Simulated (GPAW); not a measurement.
The system is MoPt2.

```
Pt Mo
1.0
    -1.37400    1.95750    4.11900
     1.37400   -1.95750    4.11900
     1.37400    1.95750   -4.11900
Pt Mo
2 1
Direct
  0.35300 0.35300 0.00000
  0.64700 0.64700 0.00000
  0.00000 0.00000 0.00000
```

Base run:

* Program: GPAW 26.7.0
* Functional: LDA
* Potentials or basis: the program's PAW data sets (release 1.2.1) made for this functional
* Cutoff: 600 eV
* Basis: pw
* k mesh: 8 × 8 × 8
* Occupations: fermi-dirac, width 0.05 eV
* Spin: no spin polarisation

Its results: pressure 4.2 GPa; largest force 4.507 eV/Å.

The run is repeated on the same cell with these changes: functional from LDA to PBEsol; potentials or basis from the program's PAW data sets (release 1.2.1) made for this functional to PAW data sets generated in the run's folder for this functional. What comes out?

Pressure 10.6 GPa; largest force 4.808 eV/Å.

Caveats: forces of over 1 eV/Å show positions far from the minimum, so gaps and moduli don't describe the material at rest.

Not every run made on this cell is shown here.

Wall-clock times with 3 atoms in the input: LDA band structure, 4.3 min; PBEsol band structure, 4.5 min. They ran on one thread of Arm Neoverse V2. The times give a sense of scale, and aren't a controlled comparison. The hosts were shared, so the times are rough.
